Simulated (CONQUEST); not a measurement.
## Pb under changes of volume

One of the cells (30.323 Å³/atom); the others are scaled copies at fixed shape and fractional positions:

```xyz
2
Lattice="3.5002 0.0000 0.0000 0.0000 3.5002 0.0000 0.0000 0.0000 4.9500" Properties=species:S:1:pos:R:3 pbc="T T T"
Pb    0.0000    0.0000    0.0000
Pb    1.7501    1.7501    2.4750
```

- Program: CONQUEST 1.3
- Functional: PBE
- Potentials or basis: PseudoDojo NC PBE, SZP, grid of 36 × 36 × 48 points
- k mesh: 8 × 8 × 6
- Occupations: fermi-dirac, width 0.05 eV
- Spin: no spin polarisation

```tsv
volume (Å³/atom)	energy over the lowest point (meV/atom)	pressure (GPa)
28.503	98.84	8.2
29.110	71.04	6.6
29.716	?	?
30.323	31.03	4.1
30.929	17.13	3.3
31.535	6.86	2.3
32.142	0.00	1.4
```

Q: What does the run at 29.716 Å³/atom give?

A: Energy over the lowest point 48.50 meV/atom; pressure 5.3 GPa.

Worked out: A Birch-Murnaghan fit of order 3 (a polynomial in V^(-2/3)) to the other rows has no minimum within the range. It gives 48.74 meV/atom at 29.716 Å³/atom, against the run's 48.50, and -dE/dV = 5.3 GPa, against 5.3.

Energies are extrapolated to zero smearing.

Caveats: the atomic basis is small; the basis of atomic orbitals isn't converged, which shifts pressures, moduli and gaps; the run breaks the cell's symmetry a little (some runs).

Timing: 7 timed runs behind this (PBE equation of state) took 15 to 16 s of wall time each (median 16 s), on one thread of Intel Xeon 6975P-C (Granite Rapids). Launch command: `Conquest`. The hosts were shared with other jobs.
